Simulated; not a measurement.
HfC:

```
Hf C
1.0
     0.00000    2.32500    2.32500
     2.32500    0.00000    2.32500
     2.32500    2.32500    0.00000
Hf C
1 1
Cartesian
  2.3250 2.3250 2.3250
  0.0000 0.0000 0.0000
```

Base run:

- Program: an electronic-structure code
- Functional: r2SCAN
- Potentials or basis: all-electron LAPW, scalar-relativistic
- Cutoff: 303 eV (chosen from the basis error)
- Basis error allowed: 0.001 eV/atom
- k mesh: 10 × 10 × 10
- Occupations: fermi-dirac, width 0.05 eV
- Spin: no spin polarisation

Its results: pressure -1.4 GPa.

Question: The run is repeated on the same cell with these changes: functional from r2SCAN to PBEsol; occupations from fermi-dirac, width 0.05 eV to gaussian, width 0.1 eV. What comes out?

Answer: Pressure -6.5 GPa.

Wall times with 2 atoms in the input: PBEsol single point, 10 s; r2SCAN band structure, 16 s. They ran on one thread of Arm Neoverse V2. This isn't a like-for-like benchmark. The hosts were shared, and the program was a development build.
